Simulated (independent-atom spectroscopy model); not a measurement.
# Electron backscattering and penetration of SrAgBi

Material: SrAgBi, density 7.694 g/cm³ (from a cell in the Crystallography Open Database). Simulated by single-scattering Monte Carlo in a thick homogeneous target (6000 tracks per energy, so values carry statistical noise): Dirac partial-wave elastic cross sections of free atoms and continuous slowing down by the Joy-Luo formula, without straggling or secondary electrons. Tracks are followed down to 3 % of the beam energy or 100 eV, whichever is larger.

Input settings:

```yaml
task: "sem"
elements: ["Sr", "Ag", "Bi"]
counts: [1, 1, 1]
density: 7.694   # g/cm^3
beam_energy: [3, 10, 50]   # keV
tilt: 60   # deg
```

Beam tilt 60° from the normal.

```
beam (keV)  backscatter coefficient  mean exit energy / beam energy  depth holding 99 % of tracks (nm)  median deposition depth (nm)  radius holding 90 % of exits (nm)
         3                     0.57                            0.76                                 69                            15                                 39
        10                     0.59                            0.81                                380                            97                                220
        50                     0.62                            0.84                               5000                          1300                               2700
```

Run: 1.7 s of CPU time on 1 thread of Intel(R) Xeon(R) Processor @ 2.60GHz (shared host), peak memory 0.87 GiB.
